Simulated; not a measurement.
SbPd:

```
CELL_PARAMETERS angstrom
4.07530 0.00000 0.00000
-2.03765 3.52931 0.00000
0.00000 0.00000 5.59100
ATOMIC_POSITIONS crystal
Sb 0.66667 0.33333 0.75000
Sb 0.33333 0.66667 0.25000
Pd 0.00000 0.00000 0.50000
Pd 0.00000 0.00000 0.00000
```

Base run:

| Quantity | Value |
| --- | --- |
| Program | unnamed code |
| Functional | PBEsol |
| Potentials or basis | built-in PAW |
| Cutoff | 420 eV |
| Density cutoff | 1680 eV |
| k mesh | 8 × 8 × 5 |
| Occupations | fermi-dirac, width 0.05 eV |
| Spin | no spin polarisation |
| Hubbard terms | Pd d U = 6 eV |

Its results: band gap on the k mesh none (metal or under the smearing width); pressure 1.3 GPa.

Problem. The run is repeated on the same cell with these changes: hubbard terms from Pd d U = 6 eV to Pd d U = 1 eV. What comes out?

Solution. Band gap on the k mesh none (metal or under the smearing width); pressure 0.5 GPa.

Caveats: U without spin polarisation on a metal has little footing; the PAW data sets come from PBE, with cores solved anew for the run's functional, which leaves a small shift of forces and pressure; the U is typed as a test and isn't derived for this compound.

Not every run made on this cell is shown here.

Time and hardware: of two timed runs behind this (PBEsol+U band structure; inputs of 4 atoms), the shorter took 39 s of wall time and the longer 53 s, on one thread of Intel Xeon at 2.3 GHz. The hosts were shared, so the times are rough. The program was a development build.
